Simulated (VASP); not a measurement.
# CsI (Fm-3m) in VASP: notebook

One crystal, CsI, is run at these levels: PBEsol; tasks: single point.

Everything below comes from runs of VASP 6.6.1. Logs are shortened: lines on timing, memory, paths and dates and some standing lists are left out, and cuts for length are marked.

## 1. The structure

Symmetry: Fm-3m, No. 225, cubic system. The conventional cell has a = 7.810 Å, b = 7.810 Å, c = 7.810 Å, α = 90.00°, β = 90.00°, γ = 90.00°. Cs (site symmetry m-3m) is surrounded by 6 I at 3.91 Å. I (site symmetry m-3m) has 6 Cs at 3.91 Å as nearest neighbours.

The cell comes from a database or a generator and needn't be the stable form of this composition.

## 2. Single point, PBEsol

Input file INCAR:

```
PREC     = Accurate       # precision mode
ENCUT    = 520            # plane-wave cutoff, eV
EDIFF    = 1E-6           # SCF threshold, eV
ISMEAR   = 0              # smearing method
SIGMA    = 0.05           # smearing width, eV
LREAL    = F              # projectors in reciprocal space
LASPH    = T              # aspherical terms in the spheres
NELM     = 100            # most SCF steps
ALGO     = Normal         # electronic algorithm
ISIF     = 2              # what is computed and relaxed
LWAVE    = F              # write WAVECAR
LCHARG   = F              # write CHGCAR
GGA      = PS             # functional
ADDGRID  = F
```

Input file KPOINTS:

```
regular mesh
0
Gamma
  6 6 6
```

Input file POSCAR:

```
CsI
1.0
    0.0000000000      3.9050812520      3.9050812520
    3.9050812520      0.0000000000      3.9050812520
    3.9050812520      3.9050812520      0.0000000000
Cs I
1 1
Direct
    0.0000000000      0.0000000000      0.0000000000
    0.5000000000      0.5000000000      0.5000000000
```

Potentials or basis: VASP PAW PBE potentials, release 64 (Cs_sv, I).

On the command line:

```
> cat potpaw_PBE.64/Cs_sv/POTCAR potpaw_PBE.64/I/POTCAR > POTCAR
> mpirun -np 1 vasp_std > vasp.out
```

OUTCAR:

```text
PREC = Accurate
   ENCUT = 520
   EDIFF = 1E-6
   ISMEAR = 0
   LREAL = F
   LASPH = T
   NELM = 100
   ISIF = 2
   GGA = PS

 Found     16 irreducible k-points:

 Following reciprocal coordinates:
            Coordinates               Weight
  0.000000  0.000000  0.000000      1.000000
  0.166667  0.000000  0.000000      8.000000
  0.333333  0.000000  0.000000      8.000000
  0.500000  0.000000  0.000000      4.000000
  0.166667  0.166667  0.000000      6.000000
  0.333333  0.166667  0.000000     24.000000
   k-points           NKPTS =     16   k-points in BZ     NKDIM =     16   number of bands    NBANDS=     12
   number of dos      NEDOS =    301   number of ions     NIONS =      2
   total plane-waves  NPLWV =  74088
   dimension x,y,z NGX =    42 NGY =   42 NGZ =   42
   dimension x,y,z NGXF=    84 NGYF=   84 NGZF=   84
   ions per type =               1   1
   NGX,Y,Z   is equivalent  to a cutoff of  12.64, 12.64, 12.64 a.u.
   NGXF,Y,Z  is equivalent  to a cutoff of  25.29, 25.29, 25.29 a.u.
 SYSTEM =  unknown system
   PREC   = accura    normal or accurate (medium, high low for compatibility)
   ISTART =      0    job   : 0-new  1-cont  2-samecut
   ICHARG =      2    charge: 1-file 2-atom 10-const
   ISPIN  =      1    spin polarized calculation?
   LNONCOLLINEAR =      F non collinear calculations
   LSORBIT =      F    spin-orbit coupling
   LASPH  =      T    aspherical Exc in radial PAW
   ENCUT  =  520.0 eV  38.22 Ry    6.18 a.u.  10.27 10.27 10.27*2*pi/ulx,y,z
   NELM   =    100;   NELMIN=  2; NELMDL= -5     # of ELM steps
   EDIFF  = 0.1E-05   stopping-criterion for ELM
   LREAL  =      F    real-space projection
   EDIFFG = 0.1E-04   stopping-criterion for IOM
   NSW    =      0    number of steps for IOM
   IBRION =     -1    ionic relax: 0-MD 1-quasi-New 2-CG
   NFREE  =      0    steps in history (QN), initial steepest desc. (CG)
   ISIF   =      2    stress and relaxation
   ISYM   =      2    0-nonsym 1-usesym 2-fastsym
   POTIM  = 0.5000    time-step for ionic-motion
   TEBEG  =    0.0;   TEEND  =   0.0 temperature during run
   PSTRESS=    0.0 pullay stress
   NELECT =      16.0000    total number of electrons
   NUPDOWN=      -1.0000    fix difference up-down
   EMIN   =  10.00;   EMAX   =-10.00  energy-range for DOS
   EFERMI =   0.00;   METHOD = LEGACY
   ISMEAR =     0;   SIGMA  =   0.05  broadening in eV -4-tet -1-fermi 0-gaus
   EFERMI_NEDOS =   21; number of points for ismear=-14 and -15
   IALGO  =     38    algorithm
   IMIX   =      4    mixing-type and parameters
     AMIX     =   0.40;   BMIX     =  1.00
     AMIX_MAG =   1.60;   BMIX_MAG =  1.00
  volume/ion in A,a.u.               =      59.55       401.87
  Fermi-wavevector in a.u.,A,eV,Ry     =   0.838445  1.584432  9.564767  0.702991
  Thomas-Fermi vector in A             =   1.952501
   LORBIT       =      0    0 simple, 1 ext, 2 COOP (PROOUT), +10 PAW based schemes
   GGA     = PS    functional components
   LHFCALC =     F    Hartree Fock is set to
   AEXX    =    0.0000 exact exchange contribution
   IVDW    =     0    specifies the selected vdW correction
   LEPSILON=     F    determine dielectric tensor
   LRPA    =     F    only Hartree local field effects (RPA)
 non-spin polarized calculation
 Gauss-broadening in eV      SIGMA  =   0.05
  energy-cutoff  :      520.00
  volume of cell :      119.10
 maximum number of plane-waves:      3250
 NGX is ok and might be reduce to    42
   NGX = 21   NGY = 21   NGZ = 21

 number of electron      15.9999997 magnetization

 Free energy of the ion-electron system (eV)
  ---------------------------------------------------
  ext. energy  EPLUGINS =         0.00000000
  ---------------------------------------------------
  free energy    TOTEN  =        -5.75466400 eV

  energy without entropy =       -5.75466400  energy(sigma->0) =       -5.75466400

 E-fermi :  -0.5903     XC(G=0):  -6.8745

 val. band max:       -0.8510019537   @ k =   0.0000   0.0000   0.0000
 cond. band min:       2.9254063274   @ k =   0.0000   0.0000   0.0000
 fundamental gap:      3.7764082811
 Fermi energy:        -0.5903288475

 k-point     1 :       0.0000    0.0000    0.0000
  band No.  band energies     occupation
      1     -20.7965      2.00000
      2     -11.0693      2.00000
      3      -7.5754      2.00000
      4      -7.5754      2.00000
      5      -7.5754      2.00000
      6      -0.8510      2.00000
      7      -0.8510      2.00000
      8      -0.8510      2.00000
      9       2.9254      0.00000
     10       4.7636      0.00000
     11       4.7636      0.00000
     12       4.7636      0.00000

 k-point     2 :       0.1667    0.0000    0.0000
  band No.  band energies     occupation
      1     -20.7947      2.00000
      2     -11.0788      2.00000
      3      -7.5763      2.00000
      4      -7.5763      2.00000
      5      -7.5655      2.00000
      6      -1.0922      2.00000
      7      -0.9417      2.00000
      8      -0.9417      2.00000
      9       3.4558      0.00000
     10       4.7300      0.00000
     11       5.0212      0.00000
     12       5.0212      0.00000

 k-point     3 :       0.3333    0.0000    0.0000
  band No.  band energies     occupation
      1     -20.7909      2.00000
      2     -11.0976      2.00000
      3      -7.5780      2.00000
      4      -7.5780      2.00000
      5      -7.5458      2.00000
      6      -1.4781      2.00000
      7      -1.1087      2.00000
      8      -1.1087      2.00000
      9       4.4644      0.00000
     10       5.0158      0.00000
     11       5.7399      0.00000
     12       5.7399      0.00000

 k-point     4 :       0.5000    0.0000    0.0000
  band No.  band energies     occupation
      1     -20.7891      2.00000
      2     -11.1070      2.00000
      3      -7.5788      2.00000
      4      -7.5788      2.00000
      5      -7.5361      2.00000
      6      -1.6411      2.00000
      7      -1.1863      2.00000
      8      -1.1863      2.00000
      9       4.9077      0.00000
     10       5.4202      0.00000
     11       6.4658      0.00000
     12       6.4658      0.00000

 k-point     5 :       0.1667    0.1667    0.0000
  band No.  band energies     occupation
      1     -20.7941      2.00000
      2     -11.0770      2.00000
      3      -7.5915      2.00000
      4      -7.5915      2.00000
      5      -7.5532      2.00000
      6      -1.2110      2.00000
      7      -0.8896      2.00000
      8      -0.8896      2.00000
      9       3.5009      0.00000
     10       4.3377      0.00000
     11       5.3177      0.00000
     12       5.3177      0.00000

 k-point     6 :       0.3333    0.1667    0.0000
  band No.  band energies     occupation
      1     -20.7910      2.00000
      2     -11.0828      2.00000
      3      -7.6006      2.00000
      4      -7.5977      2.00000
      5      -7.5670      2.00000
      6      -1.3932      2.00000
      7      -1.0335      2.00000
      8      -0.9889      2.00000
      9       4.2003      0.00000
     10       4.3606      0.00000
     11       5.9166      0.00000
     12       5.9456      0.00000

 [... further k-points ...]
[... 5 lines left out ...]
  --------------------------------------------------------------------------------------
  -------------------------------------------------------------------------------------
  Total       -0.3957279     -0.3957279     -0.3957279      0.0000000      0.0000000      0.0000000
  in kB       -5.3233752     -5.3233752     -5.3233752      0.0000000      0.0000000      0.0000000
  external PRESSURE =      -5.3233752 kB  Pullay stress =       0.0000000 kB

 VOLUME and BASIS-vectors are now :
 -----------------------------------------------------------------------------
  energy-cutoff  :      520.00
  volume of cell :      119.10
      direct lattice vectors                 reciprocal lattice vectors
     0.000000000  3.905081252  3.905081252    -0.128038309  0.128038309  0.128038309
     3.905081252  0.000000000  3.905081252     0.128038309 -0.128038309  0.128038309
     3.905081252  3.905081252  0.000000000     0.128038309  0.128038309 -0.128038309

 POSITION                                       TOTAL-FORCE (eV/Angst)
 -----------------------------------------------------------------------------------
      0.00000      0.00000      0.00000         0.000000     -0.000000     -0.000000
      3.90508      3.90508      3.90508        -0.000000      0.000000      0.000000
 -----------------------------------------------------------------------------------
    total drift:                               -0.000000     -0.000000     -0.000000

  FREE ENERGIE OF THE ION-ELECTRON SYSTEM (eV)
  ---------------------------------------------------
  free  energy   TOTEN  =        -5.7546639970 eV

  energy  without entropy=       -5.7546639970  energy(sigma->0) =       -5.75466400
```

Wall time 12 s (1 thread of Intel Xeon 6975P-C (Granite Rapids), shared host); peak memory 0.25 GiB.

These settings aren't checked as converged: the numbers below hold their error.

What came out:

```yaml
Free_energy: -5.7547 eV
Pressure: -0.5 GPa
Band_gap_on_the_k_mesh: 3.78 eV, direct
```

Caveat: the PAW data sets were made with another functional, which shifts forces and pressure a little; spin-orbit coupling is left out, which moves the levels of the heavy elements.

## 3. Single point, PBEsol

INCAR is that of step 2.

KPOINTS is that of step 2.

Input file POSCAR:

```
CsI
1.0
    0.0000000000      3.9050812520      3.9050812520
    3.9050812520      0.0000000000      3.9050812520
    3.9050812520      3.9050812520      0.0000000000
Cs I
1 1
Direct
    0.0068730000      0.0052240000      0.0037130000
    0.4739350000      0.5114000000      0.5078310000
```

Potentials or basis: VASP PAW PBE potentials, release 64 (Cs_sv, I).

On the command line:

```
> cat potpaw_PBE.64/Cs_sv/POTCAR potpaw_PBE.64/I/POTCAR > POTCAR
> mpirun -np 1 vasp_std > vasp.out
```

OUTCAR:

```text
PREC = Accurate
   ENCUT = 520
   EDIFF = 1E-6
   ISMEAR = 0
   LREAL = F
   LASPH = T
   NELM = 100
   ISIF = 2
   GGA = PS

 Found    112 irreducible k-points:

 Following reciprocal coordinates:
            Coordinates               Weight
  0.000000  0.000000  0.000000      1.000000
  0.166667  0.000000  0.000000      2.000000
  0.000000  0.166667  0.000000      2.000000
  0.000000  0.000000  0.166667      2.000000
  0.166667  0.166667  0.166667      2.000000
  0.333333  0.000000  0.000000      2.000000
   k-points           NKPTS =    112   k-points in BZ     NKDIM =    112   number of bands    NBANDS=     12
   number of dos      NEDOS =    301   number of ions     NIONS =      2
   total plane-waves  NPLWV =  74088
   dimension x,y,z NGX =    42 NGY =   42 NGZ =   42
   dimension x,y,z NGXF=    84 NGYF=   84 NGZF=   84
   ions per type =               1   1
   NGX,Y,Z   is equivalent  to a cutoff of  12.64, 12.64, 12.64 a.u.
   NGXF,Y,Z  is equivalent  to a cutoff of  25.29, 25.29, 25.29 a.u.
 SYSTEM =  unknown system
   PREC   = accura    normal or accurate (medium, high low for compatibility)
   ISTART =      0    job   : 0-new  1-cont  2-samecut
   ICHARG =      2    charge: 1-file 2-atom 10-const
   ISPIN  =      1    spin polarized calculation?
   LNONCOLLINEAR =      F non collinear calculations
[... 60 lines left out ...]

 k-point     1 :       0.0000    0.0000    0.0000
  band No.  band energies     occupation
      1     -20.7925      2.00000
      2     -11.0727      2.00000
      3      -7.5746      2.00000
      4      -7.5724      2.00000
      5      -7.5708      2.00000
      6      -0.8588      2.00000
      7      -0.8578      2.00000
      8      -0.8576      2.00000
      9       2.9263      0.00000
     10       4.7621      0.00000
     11       4.7753      0.00000
     12       4.7934      0.00000
[... 61 lines left out ...]
 k-point     6 :       0.3333    0.0000    0.0000
  band No.  band energies     occupation
      1     -20.7869      2.00000
      2     -11.1005      2.00000
      3      -7.5774      2.00000
      4      -7.5757      2.00000
      5      -7.5426      2.00000
      6      -1.4791      2.00000
      7      -1.1125      2.00000
      8      -1.1120      2.00000
      9       4.4552      0.00000
     10       5.0403      0.00000
     11       5.7332      0.00000
     12       5.7381      0.00000

 [... further k-points ...]
[... 5 lines left out ...]
  --------------------------------------------------------------------------------------
  -------------------------------------------------------------------------------------
  Total       -0.3949160     -0.3277483     -0.3384841      0.0048662     -0.0129211      0.0044828
  in kB       -5.3124523     -4.4089059     -4.5533245      0.0654609     -0.1738157      0.0603029
  external PRESSURE =      -4.7582276 kB  Pullay stress =       0.0000000 kB

 VOLUME and BASIS-vectors are now :
 -----------------------------------------------------------------------------
  energy-cutoff  :      520.00
  volume of cell :      119.10
      direct lattice vectors                 reciprocal lattice vectors
     0.000000000  3.905081252  3.905081252    -0.128038309  0.128038309  0.128038309
     3.905081252  0.000000000  3.905081252     0.128038309 -0.128038309  0.128038309
     3.905081252  3.905081252  0.000000000     0.128038309  0.128038309 -0.128038309

 POSITION                                       TOTAL-FORCE (eV/Angst)
 -----------------------------------------------------------------------------------
      0.03490      0.04134      0.04724         0.025000     -0.073467     -0.067722
      3.98018      3.83388      3.84781        -0.025000      0.073467      0.067722
 -----------------------------------------------------------------------------------
    total drift:                               -0.000005      0.000029      0.000046

  FREE ENERGIE OF THE ION-ELECTRON SYSTEM (eV)
  ---------------------------------------------------
  free  energy   TOTEN  =        -5.7465476200 eV

  energy  without entropy=       -5.7465476200  energy(sigma->0) =       -5.74654762
```

OSZICAR:

```text
N       E                     dE             d eps       ncg     rms          rms(c)
DAV:   1     0.963152000059E+02    0.96315E+02   -0.58793E+03  2688   0.106E+03
DAV:   2     0.266573027901E+01   -0.93649E+02   -0.87977E+02  4284   0.163E+02
DAV:   3    -0.574476605906E+01   -0.84105E+01   -0.83858E+01  3424   0.572E+01
DAV:   4    -0.588453263698E+01   -0.13977E+00   -0.13973E+00  3264   0.901E+00
DAV:   5    -0.588648327677E+01   -0.19506E-02   -0.19505E-02  3532   0.113E+00    0.141E+00
DAV:   6    -0.574865827480E+01    0.13783E+00   -0.20123E-01  3180   0.195E+00    0.101E+00
DAV:   7    -0.573373971807E+01    0.14919E-01   -0.14467E-01  3292   0.168E+00    0.586E-01
DAV:   8    -0.574476024700E+01   -0.11021E-01   -0.13111E-02  3012   0.711E-01    0.736E-02
DAV:   9    -0.574631346386E+01   -0.15532E-02   -0.22958E-03  3360   0.264E-01    0.765E-02
DAV:  10    -0.574652356284E+01   -0.21010E-03   -0.22897E-04  3152   0.931E-02    0.179E-02
DAV:  11    -0.574654025725E+01   -0.16694E-04   -0.85770E-05  3376   0.489E-02    0.719E-03
DAV:  12    -0.574654738194E+01   -0.71247E-05   -0.10792E-05  3140   0.216E-02    0.557E-03
DAV:  13    -0.574654761998E+01   -0.23804E-06   -0.88754E-07  2540   0.492E-03
   1 F= -.57465476E+01 E0= -.57465476E+01  d E =-.133866E-16
```

stdout:

```text
POSCAR found type information on POSCAR CsI
 POSCAR found :  2 types and       2 ions
 scaLAPACK will be used
 -----------------------------------------------------------------------------
|                                                                             |
|                                                                             |
|     You enforced a specific xc type in the INCAR file but a different       |
|     I HOPE YOU KNOW WHAT YOU ARE DOING!                                     |
|                                                                             |
 -----------------------------------------------------------------------------

 LDA part: xc-table for (Slater+PW92), standard interpolation
 POSCAR, INCAR and KPOINTS ok, starting setup
 FFT: planning ... GRIDC
 FFT: planning ... GRID_SOFT
 FFT: planning ... GRID
 WAVECAR not read
 entering main loop
```

Wall time 59 s (1 thread of Intel Xeon 6975P-C (Granite Rapids), shared host); peak memory 0.37 GiB.

These settings aren't checked as converged: the numbers below hold their error.

What came out:

```
Free energy            : -5.7465 eV
Pressure               : -0.5 GPa
Largest force          : 0.103 eV/Å
Band gap on the k mesh : 3.78 eV, direct
```

Caveat: the PAW data sets were made with another functional, which shifts forces and pressure a little; spin-orbit coupling is left out, which moves the levels of the heavy elements.

## 4. The reference run

An earlier run on the cell as given: functional PBE; potentials or basis VASP PAW PBE potentials, release 64 (Cs_sv, I); cutoff 520 eV; k mesh 6 × 6 × 6; occupations fermi-dirac, width 0.05 eV; no spin polarisation.

* Pressure: 0.2 GPa
* Band gap on the k mesh: 3.90 eV, direct
